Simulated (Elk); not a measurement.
Files that Elk wrote for Sc, in atomic units. The calculation used DFT, PBE, all-electron APW+lo, Dirac cores, scalar-relativistic bands in Elk 11.2.3 with local patches.

```xyz
1
Lattice="-1.9172 1.9172 1.7176 1.9172 -1.9172 1.7176 1.9172 1.9172 -1.7176" Properties=species:S:1:pos:R:3 pbc="T T T"
Sc    0.0000    0.0000    0.0000
```

The cell is the one relaxed in the Materials Project (mp-1056366), not relaxed further here; entries there can be hypothetical.

Settings: a Γ-centred 11×11×11 k mesh, Fermi–Dirac smearing of 0.0816 eV, R·Kmax = 8 on the mean sphere radius, lmax = 10, no spin polarisation; no run of a second program bears this one out, and levels, gaps and moments can depend on Elk's basis and start.

Spin polarisation is left out, and whether a magnetic state lies lower isn't shown here.

EFG.OUT

```
(electric field gradient tensor is in Cartesian coordinates)
Species :    1 (Sc), atom :    1
 EFG tensor :
  0.3830515887E-01  0.3661052112E-16 -0.3226638365E-16
  0.3661052112E-16  0.3830515887E-01  0.5653706664E-16
 -0.3226638365E-16  0.5653706664E-16 -0.7661031773E-01
 trace :  -0.2775557562E-15
 eigenvalues :
 -0.7661031773E-01  0.3830515887E-01  0.3830515887E-01
```

EVALCORE.OUT

```
Species :    1 (Sc), atom :    1
 n =  1, l =  0, k =  1 :   -161.1633231    
 n =  2, l =  0, k =  1 :   -17.01977203    
 n =  2, l =  1, k =  1 :   -13.97042875    
 n =  2, l =  1, k =  2 :   -13.79985352
```

LINENGY.OUT

```
Species : 1 (Sc), atom : 1
 APW functions :
  l = 0, energy derivative = 0 :   0.1500000000    
  l = 1, energy derivative = 0 :   0.1500000000    
  l = 2, energy derivative = 0 :   0.1500000000    
  l = 3, energy derivative = 0 :   0.1500000000    
  l = 4, energy derivative = 0 :   0.1500000000    
  l = 5, energy derivative = 0 :   0.1500000000    
  l = 6, energy derivative = 0 :   0.1500000000    
  l = 7, energy derivative = 0 :   0.1500000000    
  l = 8, energy derivative = 0 :   0.1500000000    
  l = 9, energy derivative = 0 :   0.1500000000    
  l = 10, energy derivative = 0 :   0.1500000000    
 local-orbital functions :
  l.o. = 1, l = 0, energy derivative = 0 :   0.1500000000    
  l.o. = 1, l = 0, energy derivative = 1 :   0.1500000000    
  l.o. = 2, l = 1, energy derivative = 0 :   0.1500000000    
  l.o. = 2, l = 1, energy derivative = 1 :   0.1500000000    
  l.o. = 3, l = 2, energy derivative = 0 :   0.1500000000    
  l.o. = 3, l = 2, energy derivative = 1 :   0.1500000000    
  l.o. = 4, l = 0, energy derivative = 0 :   0.1500000000    
  l.o. = 4, l = 0, energy derivative = 0 :   -1.612970833    
  l.o. = 5, l = 1, energy derivative = 0 :   0.1500000000    
  l.o. = 5, l = 1, energy derivative = 0 :  -0.8212710120    
  l.o. = 6, l = 2, energy derivative = 0 :   0.1500000000    
  l.o. = 6, l = 2, energy derivative = 1 :   0.1500000000    
  l.o. = 6, l = 2, energy derivative = 2 :   0.1500000000
```

Task: Convert the first atom's largest eigenvalue in EFG.OUT to Vzz in SI units.

Result: Elk prints second derivatives of an electron's potential energy, so Vzz = −(-0.0766) × 9.7174×10²¹ V/m² = 0.74×10²¹ V/m².

Task: The reference level, the Fermi level, lies at 0.20780 Ha. How far below it, in eV, is the 2p1/2 level of the first atom?

Result: 385.81 eV.

The Elk run behind this took 19 s of wall time on one thread (processor not recorded).
